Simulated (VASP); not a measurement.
# Ta2C (P-3m1) in VASP: a series of runs, part 2 of 2

VASP 6.6.1.

## (3) Optical spectrum, LDA

INCAR

```
  PREC = Medium
  ENCUT = 520
  EDIFF = 1E-6
  ISMEAR = -1
  SIGMA = 0.05
  LREAL = F
  LASPH = T
  NELM = 100
  ALGO = Fast
  ISIF = 2
  LWAVE = F
  LCHARG = F
  GGA = CA
  LOPTICS = T
  NBANDS = 45
  NEDOS = 2000
  CSHIFT = 0.1
  NELMIN = 8
```

Ta2C.cif

```cif
data_Ta2C
_cell_length_a 3.10590000
_cell_length_b 3.10590000
_cell_length_c 4.94640000
_cell_angle_alpha 90.00000000
_cell_angle_beta 90.00000000
_cell_angle_gamma 120.00000000
_space_group_name_H-M_alt 'P-3m1'
_space_group_name_Hall '-P 3 2"'
_space_group_IT_number 164
loop_
_space_group_symop_operation_xyz
'x,y,z'
'-x,-y,-z'
'-y,x-y,z'
'y,-x+y,-z'
'-x+y,-x,z'
'x-y,x,-z'
'y,x,-z'
'-y,-x,z'
'x-y,-y,-z'
'-x+y,y,z'
'-x,-x+y,-z'
'x,x-y,z'
loop_
_atom_site_label
_atom_site_type_symbol
_atom_site_symmetry_multiplicity
_atom_site_Wyckoff_symbol
_atom_site_fract_x
_atom_site_fract_y
_atom_site_fract_z
_atom_site_occupancy
Ta1 Ta 2 d 0.6666666667 0.3333333333 0.7479900000 1
C1 C 1 a 0.0000000000 0.0000000000 0.0000000000 1
```

KPOINTS

```
regular mesh
0
Gamma
  10 10 6
```

POSCAR

```
Ta C 
 1.0000000000000000
     3.1059000000000001    0.0000000000000000    0.0000000000000000
    -1.5529499999999994    2.6897883016140884    0.0000000000000000
     0.0000000000000000    0.0000000000000000    4.9463999999999997
 Ta  C  
   2   1
Cartesian
  1.5529500001552952  0.8965961004483698  3.6998577359999998
 -0.0000000001552947  1.7931922011657189  1.2465422639999997
  0.0000000000000000  0.0000000000000000  0.0000000000000000
```

Potentials or basis: VASP PAW LDA potentials, release 64 (Ta_pv, C).

Command:

```console
> ase convert -i cif -o vasp Ta2C.cif POSCAR
> cat potpaw_LDA.64/Ta_pv/POTCAR potpaw_LDA.64/C/POTCAR > POTCAR
> mpirun -np 1 vasp_std > vasp.out
```

OUTCAR:

```text
PREC = Medium
   ENCUT = 520
   EDIFF = 1E-6
   ISMEAR = -1
   LREAL = F
   LASPH = T
   NELM = 100
   ISIF = 2
   GGA = CA
   NELMIN = 8

 ion  position               nearest neighbor table
   1  0.667  0.333  0.748-   3 2.18   3 2.18   3 2.18   2 3.04   2 3.04   2 3.04   2 3.07   2 3.07
                             2 3.07
   2  0.333  0.667  0.252-   3 2.18   3 2.18   3 2.18   1 3.04   1 3.04   1 3.04   1 3.07   1 3.07
                             1 3.07
   3  0.000  0.000  0.000-   1 2.18   2 2.18   1 2.18   2 2.18   1 2.18   2 2.18

  LATTYP: Found a hexagonal cell.
 ALAT       =     3.1059000000
 C/A-ratio  =     1.5925818603

  Lattice vectors:

 A1 = (   3.1059000000,   0.0000000000,   0.0000000000)
 A2 = (  -1.5529500000,   2.6897883016,   0.0000000000)
 A3 = (   0.0000000000,   0.0000000000,   4.9464000000)

Analysis of symmetry for initial positions (statically):
=====================================================================
 Subroutine PRICEL returns:
 Original cell was already a primitive cell.

 Routine SETGRP: Setting up the symmetry group for a
 hexagonal supercell.

 Subroutine GETGRP returns: Found 12 space group operations
 (whereof 12 operations were pure point group operations)
 out of a pool of 24 trial point group operations.

The static configuration has the point symmetry D_3d.

Analysis of symmetry for dynamics (positions and initial velocities):
=====================================================================
 Subroutine PRICEL returns:
 Original cell was already a primitive cell.
[... 867 lines left out ...]
    total drift:                                0.000000     -0.000000     -0.000000

  FREE ENERGIE OF THE ION-ELECTRON SYSTEM (eV)
  ---------------------------------------------------
  free  energy   TOTEN  =       -37.6624813046 eV

  energy  without entropy=      -37.6555572755  energy(sigma->0) =      -37.65901929

 electrical conductivity sigma (Mega S m-1) (frequency dependency in vasprun.xml)
  --------------------------------------------------------------------------------------
       0.024       0.000       0.000
       0.000       0.024       0.000
       0.000       0.000       0.041

  frequency dependent IMAGINARY DIELECTRIC FUNCTION (independent particle, no local field effects) density-density
     E(ev)      X         Y         Z        XY        YZ        ZX
  --------------------------------------------------------------------------------------------------------------
     0.00000     0.00000     0.00000     0.00000     0.00000     0.00000     0.00000
     0.86727    46.40038    46.40038    38.59714     0.00000    -0.00000     0.00000
     1.73454    24.60915    24.60915    22.47515     0.00000     0.00000     0.00000
     2.60181    17.82908    17.82908    19.04901     0.00000     0.00000     0.00000
     3.46908    15.42147    15.42147    14.30324     0.00000     0.00000     0.00000
     4.33636    15.67816    15.67816    10.26984     0.00000    -0.00000     0.00000
[... 92 lines left out ...]
    84.99258     0.00047     0.00047     0.00047     0.00000     0.00000     0.00000
    85.85985     0.00045     0.00045     0.00045     0.00000     0.00000     0.00000

  frequency dependent      REAL DIELECTRIC FUNCTION (independent particle, no local field effects) density-density
     E(ev)        X           Y           Z          XY          YZ          ZX
  --------------------------------------------------------------------------------------------------------------
     0.00000   122.48956   122.48956    75.16705     0.00000     0.00000     0.00000
     0.86727    19.09834    19.09834    24.09673     0.00000     0.00000    -0.00000
     1.73454     9.87654     9.87654     1.85552     0.00000    -0.00000    -0.00000
     2.60181     6.07171     6.07171     6.45121     0.00000     0.00000     0.00000
     3.46908     3.16007     3.16007     1.48637     0.00000    -0.00000    -0.00000
     4.33636     3.83777     3.83777     4.06537     0.00000    -0.00000     0.00000
[... 92 lines left out ...]
    84.99258     0.83638     0.83638     0.83693    -0.00000     0.00000    -0.00000
    85.85985     0.84039     0.84039     0.84092    -0.00000     0.00000    -0.00000

  frequency dependent IMAGINARY DIELECTRIC FUNCTION (independent particle, no local field effects) current-current
     E(ev)      X         Y         Z        XY        YZ        ZX
  --------------------------------------------------------------------------------------------------------------
     0.00000   640.27545   640.27545   379.23890     0.00000    -0.00000     0.00000
     0.86727    49.23945    49.23945    42.60954     0.00000     0.00000     0.00000
     1.73454    25.54223    25.54223    22.14524     0.00000    -0.00000     0.00000
     2.60181    18.19874    18.19874    19.40555     0.00000     0.00000     0.00000
     3.46908    15.51026    15.51026    14.22285     0.00000     0.00000     0.00000
     4.33636    15.82683    15.82683    10.41990     0.00000     0.00000     0.00000
[... 92 lines left out ...]
    84.99258     0.00009     0.00009     0.00009     0.00000     0.00000    -0.00000
    85.85985     0.00008     0.00008     0.00008     0.00000     0.00000    -0.00000

  frequency dependent      REAL DIELECTRIC FUNCTION (independent particle, no local field effects) current-current
     E(ev)        X           Y           Z          XY          YZ          ZX
  --------------------------------------------------------------------------------------------------------------
     0.00000    29.57220    29.57220    40.35880     0.00000    -0.00000     0.00000
     0.86727     8.12706     8.12706    14.61094     0.00000    -0.00000    -0.00000
     1.73454     7.15911     7.15911    -0.63038     0.00000     0.00000    -0.00000
     2.60181     4.85514     4.85514     4.94134     0.00000    -0.00000    -0.00000
     3.46908     2.30019     2.30019     0.65833     0.00000     0.00000    -0.00000
     4.33636     3.13782     3.13782     3.62695     0.00000     0.00000    -0.00000
[... 92 lines left out ...]
    84.99258     0.83650     0.83650     0.83698    -0.00000    -0.00000    -0.00000
    85.85985     0.84051     0.84051     0.84097    -0.00000    -0.00000    -0.00000
```

stdout:

```text
POSCAR found type information on POSCAR TaC
 POSCAR found :  2 types and       3 ions
 scaLAPACK will be used
 LDA part: xc-table for (Slater(with rela. corr.)+CA(PZ))
 , standard interpolation
 POSCAR, INCAR and KPOINTS ok, starting setup
 FFT: planning ... GRIDC
 FFT: planning ... GRID_SOFT
 FFT: planning ... GRID
 WAVECAR not read
 entering main loop
 optical routines
 imaginary and real dielectric function
 recalculating local potential from charge density
 direction            1
 direction            2
 direction            3
```

The run converged, but some of its settings lie outside the range that counts as converged (typed here: PREC = Medium; NELMIN = 8), so its numbers aren't taken as properties of the crystal.

What came out:

| Property | Result |
| --- | --- |
| Free energy | -37.6625 eV |
| Pressure | -7.0 GPa |
| Largest force | 0.080 eV/Å |
| Band gap on the k mesh | none (metal or under the smearing width) |

Caveat: spectra need much finer meshes, so this one isn't converged; independent-particle spectra lack excitons; the intraband (Drude) part of a metal's response may be missing.

## (4) Density of states, revPBE+D2, spin-orbit coupling, no magnetisation (cell strained at random at fixed volume)

run.py

```python
from ase.calculators.vasp import Vasp
from ase.dft.dos import DOS
from ase.io import read

atoms = read('Ta2C.xyz')
calc = Vasp(
    directory='calc',
    xc='revpbe',
    pp='PBE',
    setups='minimal',
    prec='Accurate',
    encut=500,
    ediff=1e-08,
    ismear=1,
    sigma=0.1,
    lreal=False,
    lasph=True,
    nelm=80,
    algo='Normal',
    isif=2,
    lwave=False,
    lcharg=False,
    lorbit=11,
    lsorbit=True,
    gga_compat=False,
    lmaxmix=4,
    ivdw=1,
    amix=0.2,
    bmix=0.0001,
    amix_mag=0.8,
    bmix_mag=0.0001,
    kpts=[7, 7, 5],
    gamma=True,
    nbands=27,
)
atoms.calc = calc

print('energy (eV):', atoms.get_potential_energy())
print('free energy (eV):', atoms.get_potential_energy(force_consistent=True))
print('forces (eV/A):')
print(atoms.get_forces())
print('stress (eV/A^3, Voigt):', atoms.get_stress())
print('Fermi level (eV):', calc.get_fermi_level())
dos = DOS(calc, width=0.2, window=(-10, 10), npts=301)
print('E - E_F (eV), DOS (1/eV)')
for e, g in zip(dos.get_energies(), dos.get_dos()):
    print(f'{e:8.3f} {g:10.4f}')
```

Ta2C.xyz

```xyz
3
Lattice="3.1561420000 0.0115550000 0.0212830000 -1.5680640000 2.6263410000 -0.0410010000 0.0338940000 -0.0558300000 4.9752530000" Properties=species:S:1:pos:R:3 pbc="T T T"
Ta     1.6067590399      0.8413900515      3.7219611581
Ta     0.0152129601      1.7406759485      1.2335738419
C      0.0000000000      0.0000000000      0.0000000000
```

Potentials or basis: VASP PAW PBE potentials, release 64 (Ta, C).

Command:

```console
> python run.py
```

Hardware: 1 thread of Intel Xeon 6975P-C (Granite Rapids), shared host.

The run converged. Its results:

* Free energy: -38.7496 eV
* Pressure: -9.8 GPa
* Largest force: 0.677 eV/Å
* Valence electrons inside the program's atomic spheres: Ta 4.97; C 2.48
* Dispersion energy per atom: -1.656 eV

Forces in eV/Å, atoms in the order of the input:
```
Ta   0.113 -0.285 -0.603
Ta  -0.113  0.285  0.603
C    0.000  0.000  0.000
```

Stress tensor (GPa, compression positive):
```
-14.12  -0.29  -1.18
 -0.29  -1.99   5.36
 -1.18   5.36 -13.35
```

Caveat: the PAW data sets were made with another functional, which shifts forces and pressure a little.
